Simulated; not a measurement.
## Ba3Cd2Sb4, settings compared

Run with:

```bash
dft run input.yaml --threads 1 --pin off --max-ram 2560MiB --backend cpu --events-out ev --progress --plain --runs-dir out
```

input.yaml:

```yaml
crystal:
  lattice:
    - [0.0, 4.912504, 0.0]
    - [9.000001, -2.456252, 0.0]
    - [2.931809, 0.0, -7.17917]
  atoms:
    - { symbol: Ba, position: [0.14194, 0.28388, 0.40969] }
    - { symbol: Ba, position: [0.85806, 0.71612, 0.59031] }
    - { symbol: Ba, position: [0.0, 0.0, 0.0] }
    - { symbol: Cd, position: [0.33167, 0.66334, 0.97174] }
    - { symbol: Cd, position: [0.66833, 0.33666, 0.02826] }
    - { symbol: Sb, position: [0.20771, 0.41542, 0.80346] }
    - { symbol: Sb, position: [0.79229, 0.58458, 0.19654] }
    - { symbol: Sb, position: [0.49775, 0.9955, 0.68486] }
    - { symbol: Sb, position: [0.50225, 0.0045, 0.31514] }
  symmetry: { tolerance: 0.0003 }
kpoints:
  mp_grid: { grid: [4, 4, 3], shift: [0, 0, 0] }
magnetization:
  spin_polarized: false
scf:
  occupations: { method: fermi_dirac, width: 0.0648 }
hamiltonian:
  pseudopotentials: { kind: paw }
  xc: pbe
basis:
  ecutwfc: 420
output:
  forces: true
  stress: true
  eigenvalues: true
  write_density: true
  write_potential: true
  elf: true
  volumetric_format: npy
```

Origin of the cell: a database entry, scaled a little.

Output of this run (shortened):

```
SCF iter   1: F=—  HF=-60302.609531 eV  Δρ=1.11e-3  dr2=5.43e-3  defer=6
SCF iter   2: F=—  HF=-60302.612885 eV  Δρ=8.06e-4  dr2=6.99e-3  defer=23
SCF iter   3: F=—  HF=-60302.611391 eV  Δρ=3.31e-4  dr2=1.19e-3  defer=23
SCF iter   4: F=—  HF=-60302.611154 eV  Δρ=1.08e-4  dr2=1.11e-4  defer=23
SCF iter   5: F=—  HF=-60302.611124 eV  Δρ=3.28e-5  dr2=1.02e-5  defer=23
SCF iter   6: F=—  HF=-60302.611218 eV  Δρ=1.75e-5  dr2=2.40e-6  defer=23
SCF iter   7: F=—  HF=-60302.611219 eV  Δρ=6.71e-6  dr2=3.64e-7  defer=23
SCF iter   8: F=-60302.611219 eV  HF=-60302.611219 eV  Δρ=2.31e-6  dr2=2.21e-8
SCF 1 converged in 8 iterations: F = -60302.611219 eV  dr2 = 2.21e-8
SCF converged after 8 iterations
Free energy (F): -60302.611219 eV
Harris-Foulkes:  -60302.611219 eV  (|F-HF|=4.60e-9)
Internal energy: -60302.585190 eV  (E = F + TS)
E sigma→0 (E₀):  -60302.598205 eV
Entropy (-TS):   -0.026028 eV (-2.892 meV/atom)
Fermi energy:    8.904880 eV
--- Per-component energies (eV) ---
  E_band       = -1842.475794
  E_kinetic    = 2345.775695
  E_local      = -17478.943426  (includes V_loc(G=0)·N_el)
  E_nonlocal   = 1687.193912
  E_hartree    = 8006.481788
  E_xc         = -1413.661805
  E_vxc        = -1238.368872  (∫ρ·V_xc dr)
  E_paw        = -42148.079409  (= ΣΔE_a)
  E_vpaw       = -3171.088832  (= ΣTr[D̂ρ^β])
  E_aug_tail   = 0.000015  (compensation charges beyond the density's cutoff)
  E_ewald      = -11301.351960
  E_smearing   = -0.026028  (= −TS)
  Σ components = -60302.611219   (vs F -60302.611219, Δ=0.00e0)
--- Forces (eV/Å), atoms counted from 1 ---
  atom   1  Ba     0.006842    -0.000000     0.045182
  atom   2  Ba    -0.006842     0.000000    -0.045182
  atom   3  Ba     0.000000     0.000000     0.000000
  atom   4  Cd     0.045582    -0.000000     0.031408
  atom   5  Cd    -0.045582     0.000000    -0.031408
  atom   6  Sb    -0.043752    -0.000000     0.088507
  atom   7  Sb     0.043752     0.000000    -0.088507
  atom   8  Sb     0.049803     0.000000    -0.073064
  atom   9  Sb    -0.049803    -0.000000     0.073064
  max |Σ_I F_I| component: 0.00e0 eV/Å
--- Stress (GPa, compression-positive) ---
        0.514766       0.000000      -0.009524
        0.000000       0.535015      -0.000000
       -0.009525      -0.000000       0.779512
  P = ⅓ Tr σ = 0.6098 GPa (6.098 kbar)
```

The same input was run again with these changes:

1. `basis.ecutwfc` 420 → "800 eV"; `scf.mixing.algorithm` default → broyden; `scf.mixing.beta` default → 0.1; `scf.mixing.ndim` default → 2
2. `basis.xc_grid` default → 1; `hamiltonian.xc` pbe → revpbe
3. `scf.mixing.preconditioner` default → none; `basis.ecutrho_ratio` default → 4
4. `hamiltonian.pseudopotentials` { kind: paw } → { kind: paw, source: jth }

```json
{"run": "base", "end": "converged", "SCF iterations": "8", "P (GPa)": "0.61", "max force component (eV/Å)": "0.089", "moment (μB)": "–", "ΔE(σ→0) (meV/atom)": "0"}
{"run": "1", "end": "converged", "SCF iterations": "18", "P (GPa)": "0.61", "max force component (eV/Å)": "0.088", "moment (μB)": "–", "ΔE(σ→0) (meV/atom)": "-1.21"}
{"run": "2", "end": "converged", "SCF iterations": "8", "P (GPa)": "1.68", "max force component (eV/Å)": "0.139", "moment (μB)": "–", "ΔE(σ→0) (meV/atom)": "–"}
{"run": "3", "end": "converged", "SCF iterations": "8", "P (GPa)": "0.61", "max force component (eV/Å)": "0.089", "moment (μB)": "–", "ΔE(σ→0) (meV/atom)": "0.00"}
{"run": "4", "end": "input refused", "SCF iterations": "0", "P (GPa)": "–", "max force component (eV/Å)": "–", "moment (μB)": "–", "ΔE(σ→0) (meV/atom)": "–"}
```

Energies are compared only where functional, datasets, charge and starting cell are the same.

Caveats of the base run: no spin-orbit coupling, though heavy elements are present; the k mesh is coarse if the cell is a metal.

Run 2: forces of this functional can be a tenth off on datasets made under PBE.

Time of the base run: 31 s of wall time on 1 CPU thread(s) of a shared host, from the program's own first density.
